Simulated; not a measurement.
Cs2ThCl6, settings compared

input.yaml:

```yaml
crystal:
  lattice:
    - [7.641136, 0.0, 0.0]
    - [-3.820568, 6.61742, 0.0]
    - [0.0, 0.0, 6.059519]
  atoms:
    - { symbol: Th, position: [0.0, 0.0, 0.0] }
    - { symbol: Cl, position: [0.178, 0.822, 0.256] }
    - { symbol: Cl, position: [0.178, 0.356, 0.256] }
    - { symbol: Cl, position: [0.644, 0.822, 0.256] }
    - { symbol: Cl, position: [0.822, 0.178, 0.744] }
    - { symbol: Cl, position: [0.356, 0.178, 0.744] }
    - { symbol: Cl, position: [0.822, 0.644, 0.744] }
    - { symbol: Cs, position: [0.3333, 0.6667, 0.75] }
    - { symbol: Cs, position: [0.6667, 0.3333, 0.25] }
  symmetry: { tolerance: 0.0003 }
kpoints:
  mp_grid: { grid: [3, 3, 3], shift: [0, 0, 0] }
magnetization:
  spin_polarized: false
scf:
  occupations: { method: fermi_dirac }
hamiltonian:
  pseudopotentials: { kind: paw }
  xc: pbe
basis:
  ecutwfc: 420
output:
  forces: true
  stress: true
  eigenvalues: true
```

The command:

```bash
dft run input.yaml --threads 1 --pin off --max-ram 2560MiB --backend cpu --events-out ev --progress --plain --runs-dir out
```

Origin of the cell: a database entry, scaled a little.

The smearing width isn't typed, so it takes its default of 0.1 eV.

Output of this run (shortened):

```
SCF iter   1: F=—  HF=-31071.279598 eV  Δρ=6.32e-4  dr2=3.56e-4
SCF iter   2: F=—  HF=-31071.275680 eV  Δρ=3.54e-4  dr2=1.23e-4
SCF iter   3: F=—  HF=-31071.276029 eV  Δρ=1.50e-4  dr2=2.51e-5
SCF iter   4: F=—  HF=-31071.276045 eV  Δρ=2.74e-5  dr2=2.05e-6
SCF iter   5: F=—  HF=-31071.276046 eV  Δρ=1.25e-5  dr2=4.06e-7
SCF iter   6: F=-31071.276046 eV  HF=-31071.276046 eV  Δρ=1.69e-6  dr2=1.49e-8
SCF 1 converged in 6 iterations: F = -31071.276046 eV  dr2 = 1.49e-8
SCF converged after 6 iterations
Free energy (F): -31071.276046 eV
Harris-Foulkes:  -31071.276046 eV  (|F-HF|=1.40e-8)
Internal energy: -31071.276046 eV  (E = F + TS)
E sigma→0 (E₀):  -31071.276046 eV
Entropy (-TS):   -0.000000 eV (-0.000 meV/atom)
Fermi energy:    4.174953 eV
--- Per-component energies (eV) ---
  E_band       = -333.534314
  E_kinetic    = 1470.413416
  E_local      = -2606.026672  (includes V_loc(G=0)·N_el)
  E_nonlocal   = 389.076288
  E_hartree    = 821.379724
  E_xc         = -1379.270072
  E_vxc        = -1160.730907  (∫ρ·V_xc dr)
  E_paw        = -26137.410160  (= ΣΔE_a)
  E_vpaw       = -69.025593  (= ΣTr[D̂ρ^β])
  E_aug_tail   = 0.000539  (compensation charges beyond the density's cutoff)
  E_ewald      = -3629.439109
  E_smearing   = -0.000000  (= −TS)
  Σ components = -31071.276046   (vs F -31071.276046, Δ=0.00e0)
--- Forces (eV/Å), atoms counted from 1 ---
  atom   1  Th     0.000000    -0.000000     0.000000
  atom   2  Cl    -0.901149     0.520278    -0.714472
  atom   3  Cl     0.000000    -1.040557    -0.714472
  atom   4  Cl     0.901149     0.520278    -0.714472
  atom   5  Cl     0.901149    -0.520278     0.714472
  atom   6  Cl    -0.901149    -0.520278     0.714472
  atom   7  Cl    -0.000000     1.040557     0.714472
  atom   8  Cs     0.000000     0.000000    -0.041958
  atom   9  Cs    -0.000000    -0.000000     0.041958
  max |Σ_I F_I| component: 4.44e-16 eV/Å
--- Stress (GPa, compression-positive) ---
       -2.031975       0.000000       0.000000
       -0.000000      -2.031975      -0.000000
        0.000000      -0.000000      -2.001620
  P = ⅓ Tr σ = -2.0219 GPa (-20.219 kbar)
```

The same input was run again with these changes:

1. `scf.occupations.method` fermi_dirac → tetrahedron; `kpoints.mp_grid.grid` [3, 3, 3] → [2, 2, 2]
2. `scf.mixing.algorithm` default → broyden; `scf.mixing.beta` default → 0.9; `scf.mixing.ndim` default → 16; `scf.occupations.method` fermi_dirac → methfessel_paxton; `scf.occupations.width` default → 0.15
3. `hamiltonian.xc` pbe → revpbe; `kpoints.mp_grid.grid` [3, 3, 3] → [4, 4, 4]
4. `scf.n_extra_bands` default → 16; `total_charge` default → -1

```json
{"run": "base", "end": "converged", "SCF iterations": "6", "P (GPa)": "-2.02", "max force component (eV/Å)": "1.041", "moment (μB)": "–", "ΔE(σ→0) (meV/atom)": "0"}
{"run": "1", "end": "converged", "SCF iterations": "6", "P (GPa)": "-2.00", "max force component (eV/Å)": "1.042", "moment (μB)": "–", "ΔE(σ→0) (meV/atom)": "1.26"}
{"run": "2", "end": "converged", "SCF iterations": "6", "P (GPa)": "-2.02", "max force component (eV/Å)": "1.041", "moment (μB)": "–", "ΔE(σ→0) (meV/atom)": "0.00"}
{"run": "3", "end": "converged", "SCF iterations": "7", "P (GPa)": "-0.73", "max force component (eV/Å)": "1.053", "moment (μB)": "–", "ΔE(σ→0) (meV/atom)": "–"}
{"run": "4", "end": "converged", "SCF iterations": "10", "P (GPa)": "–", "max force component (eV/Å)": "0.442", "moment (μB)": "–", "ΔE(σ→0) (meV/atom)": "–"}
```

Energies are compared only where functional, datasets, charge and starting cell are the same.

Caveats of the base run: no spin-orbit coupling, though heavy elements are present.

Run 1: forces and stress under tetrahedra may miss the slope of the energy.
Run 3: forces of this functional can be a tenth off on datasets made under PBE.
Run 4: charged cell with a uniform background, whose pressure depends on convention; no moments, though an odd count or open d shells may carry them; the k mesh is coarse if the cell is a metal.

The base run ran for 7.2 s on 1 thread of Arm Neoverse V1 (shared host), peak memory 0.54 GiB, from the program's own first density.
